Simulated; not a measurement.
**¹¹⁵In NMR of the central transition in MgIn2S4**

Cell: a computed structure from the Materials Project (it need not be an observed phase).

```
Mg In S
1.0
     0.00000    5.40263    5.40263
     5.40263    0.00000    5.40263
     5.40263    5.40263    0.00000
Mg In S
2 4 8
Direct
  0.50000 0.50000 0.50000
  0.75000 0.75000 0.75000
  0.12500 0.12500 0.12500
  0.12500 0.12500 0.62500
  0.12500 0.62500 0.12500
  0.62500 0.12500 0.12500
  0.35365 0.88212 0.88212
  0.36788 0.36788 0.36788
  0.89635 0.36788 0.36788
  0.88212 0.88212 0.35365
  0.88212 0.88212 0.88212
  0.36788 0.89635 0.36788
  0.36788 0.36788 0.89635
  0.88212 0.35365 0.88212
```

Atoms are numbered from 1 in the order listed; like atoms form one site, named after its first atom.

Level of theory: DFT, r2SCAN, plane waves and PAW, scalar-relativistic, 500 eV cutoff, Γ-centred 5×5×5 k-points, Fermi–Dirac smearing 0.02 eV.

¹¹⁵In has I = 9/2 and Q = 772.0 mb (Pyykkö 2018); at 7.05 T its Larmor frequency is ν₀ = 66.2 MHz (from the bare nuclear moment; shielding lowers the observed one by a per cent or two). Only the quadrupole interaction is simulated: positions count from each site's isotropic chemical shift, and J coupling is left out, as are shift anisotropy and dipolar coupling, which fast spinning averages.

Simulated pattern of one In site (fast magic-angle spinning, Gaussian broadening 0.7 kHz):

offset (kHz), height and a bar:
```
   -15.14          0 
   -14.55          4 #
   -13.95          6 ##
   -13.35          6 ##
   -12.75          6 ##
   -12.16          7 ##
   -11.56          7 ##
   -10.96          7 ##
   -10.36          8 ##
    -9.77         15 ####
    -9.17         71 #####################
    -8.57         76 #######################
    -7.97         54 ################
    -7.38         47 ##############
    -6.78         44 #############
    -6.18         43 #############
    -5.58         43 #############
    -4.99         45 #############
    -4.39         48 ##############
    -3.79         54 ################
    -3.19         66 ####################
    -2.60        100 ##############################
    -2.00         78 #######################
    -1.40          6 ##
```

Task: Which |C_Q| and η does the pattern imply?

Result: The pattern spans 12.5 kHz before broadening and its centre of gravity is at -5.85 kHz, which fixes P_Q; the places of the horns and steps fix η. That gives P_Q = 16.7 MHz, |C_Q| = 16.7 MHz and η = 0.00. The sign of C_Q can't be read from the pattern.

An axis of threefold or higher order runs through In, so V_zz lies along it and η is zero.

Without spin–orbit coupling (the program notes it for In) the gradients can shift by some per cent, and by up to a factor of two, as the program warns.

Run time: the run behind this (14 atoms in its input) took 30 s of wall time on one thread of Intel Xeon 6975P-C (Granite Rapids). Command: `dft run input.yaml --threads 1 --pin off --max-ram 2560MiB --backend cpu --events-out ev --progress --plain --runs-dir out`. The host was shared with other jobs. The program was a development build.
